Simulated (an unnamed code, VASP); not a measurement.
TaS2 in VASP and in the unnamed code

```
Ta S
1.0
     1.64626    0.95047    6.24288
    -1.64626    0.95047    6.24288
     0.00000   -1.90094    6.24288
Ta S
1 2
Direct
  0.16675 0.16675 0.16675
  0.41845 0.41845 0.41845
  0.58181 0.58181 0.58181
```

Change from the starting cell: volume scaled by 0.96.

Alike in both runs: task single point; functional PBE; k mesh 9 × 9 × 9; occupations fermi-dirac, width 0.05 eV; no spin polarisation.

```csv
,VASP,unnamed code
version,VASP 6.6.1,unnamed code
potentials or method,"VASP PAW PBE potentials, release 64 (Ta_pv, S)",unnamed-code PAW
plane-wave cutoff (eV),520,420
valence electrons in the cell,23,25
```

The unnamed code gave:

* gap on the k mesh at the Fermi level (eV): none
* pressure (GPa): 7.1
* largest component of the traceless stress (GPa): 1.25
* rms of the force components (eV/Å): 0.398

What did VASP give for the same quantities?

gap on the k mesh at the Fermi level (eV): none; pressure (GPa): 7.1; largest component of the traceless stress (GPa): 1.26; rms of the force components (eV/Å): 0.401.

Atom by atom the forces differ by 0.003 eV/Å (rms over components). A gap of «none» marks a metal or a gap that the smearing closes. The two sets of potentials don't hold the same shells in valence.

The runs have no spin-orbit coupling, so splittings on Ta are missing.

Run times:

- unnamed code: 2 s of wall time on 2 threads of an Intel Xeon 6975P-C (Granite Rapids), started by `dft run input.yaml --threads 2 --pin off --max-ram 5120MiB --backend cpu --events-out ev --progress --plain --runs-dir out`.

Each time is that of a single run on a shared host, so it is rough. A time includes anything else that the run computed. The unnamed code was a development build. These times show the scale of the cost.
